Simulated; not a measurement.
## Debugging a calculation of Al₂O₃

The input below was meant for crystalline Al₂O₃, with LDA, plane waves and PAW.

```yaml
crystal:
  lattice:
    - [1.500843248, 0.8665122532, 5.76671378]
    - [-1.500843248, 0.8665122532, 5.76671378]
    - [0.0, -1.7330245065, 5.76671378]
  atoms:
    - { symbol: Al, position: [0.80706128, 0.80706128, 0.80706128] }
    - { symbol: Al, position: [0.30673961, 0.30673961, 0.30673961] }
    - { symbol: O, position: [0.97182741, 0.97182741, 0.97182741] }
    - { symbol: O, position: [0.41787587, 0.41787587, 0.41787587] }
    - { symbol: O, position: [0.19349481, 0.19349481, 0.19349481] }
basis:
  ecutwfc: 420
kpoints:
  mp_grid: { grid: [12, 12, 12] }
hamiltonian:
  xc: lda
scf:
  occupations: { method: fermi_dirac, width: 2.11 }
output:
  forces: true
  stress: true
  eigenvalues: true
```

Command:

```bash
dft run input.yaml --threads 1 --pin off --max-ram 2560MiB --backend cpu --events-out ev --progress --plain --runs-dir out
```

From the log (HF is the Harris–Foulkes energy, dr2 the density residual in eV):

```text
Pseudopotential: Al, paw, valence charge 3, recommended cutoff 420 eV (normal)
Pseudopotential: O, paw, valence charge 6, recommended cutoff 420 eV (normal)
Crystal: 5 atoms, lattice volume = 44.998 Å³
Basis set: ecut = 420 eV, 841 PW (Γ), FFT grids on a1−a3, a2−a3, a3
Bands: 35, of which v1, the nominal top of the filled ones, is band 12 counted from 1 (11 counted from 0)
Symmetry: 6 space group operations
Space group: R3m (ITA 160), of the structure as read, at distance tolerance 3.6e-5 Å
k-points: 189 of 1728 (time reversal used)
PAW frozen core: Al, regenerated for the run's functional, and the local potential with it (the file was generated under x = pbe(κ = 0.804, μ = 0.2195), c = pbe(β = 0.0667))
PAW frozen core: O, regenerated for the run's functional, and the local potential with it (the file was generated under x = pbe(κ = 0.804, μ = 0.2195), c = pbe(β = 0.0667))
Initial density: superposition of atomic densities, corrected by the library's trained network
SCF iter   1: HF=-2703.260239 eV  Δρ=4.38e-2  dr2=1.01e0
SCF iter   2: HF=-2703.076423 eV  Δρ=2.42e-2  dr2=3.63e-1
SCF iter   3: HF=-2702.980548 eV  Δρ=3.92e-3  dr2=1.62e-2
SCF iter   4: HF=-2702.976879 eV  Δρ=9.17e-4  dr2=1.54e-3
SCF iter   5: HF=-2702.976525 eV  Δρ=2.63e-4  dr2=9.83e-5
SCF iter   6: HF=-2702.976498 eV  Δρ=8.19e-5  dr2=4.99e-6
SCF iter   7: HF=-2702.976497 eV  Δρ=1.85e-5  dr2=1.59e-7
SCF iter   8: F=-2702.976497 eV  HF=-2702.976497 eV  Δρ=4.12e-6  dr2=7.40e-9
SCF 1 converged in 8 iterations: F = -2702.976497 eV  dr2 = 7.40e-9
SCF converged after 8 iterations
Free energy (F): -2702.976497 eV
E sigma→0 (E₀):  -2696.829817 eV
Entropy (-TS):   -12.293361 eV (-2458.672 meV/atom)
Fermi energy:    10.812651 eV
--- Forces (eV/Å), atoms counted from 1 ---
  atom   1  Al    -0.00000000     0.00000000    -0.20795884
  atom   2  Al     0.00000000    -0.00000000     0.06409747
  atom   3  O     -0.00000000     0.00000000    -0.03904099
  atom   4  O     -0.00000000    -0.00000000     0.20820595
  atom   5  O      0.00000000     0.00000000    -0.02531692
--- Stress (GPa, compression-positive) ---
       26.992737       0.000000       0.000000
        0.000000      26.992737       0.000000
        0.000000       0.000000      13.576837
  P = ⅓ Tr σ = 22.5208 GPa (225.208 kbar)
```

Task: What is the cause?
A. An atom listed twice
B. Starting moments far too small
C. A cutoff far under the potentials' need
D. Fixed occupations on a metal
E. A smearing wider than the gap allows

Result: E. The width is not small against the gap, so it moves electrons across it. The cure is a narrow smearing or fixed occupations.

Mended input, as a difference:

```diff
 scf:
-  occupations: { method: fermi_dirac, width: 2.11 }
+  occupations: { method: gaussian, width: 0.02 }
```

With the mended input the run converges and gives a pressure of -3.91 GPa, a gap on the mesh of 4.22 eV. The faulty run's energy lay 502 meV per atom higher.

The mended run took 23 s on 1 thread of Arm Neoverse V1 (shared host), peak memory 0.41 GiB.

This form isn't the usual stable structure of the compound.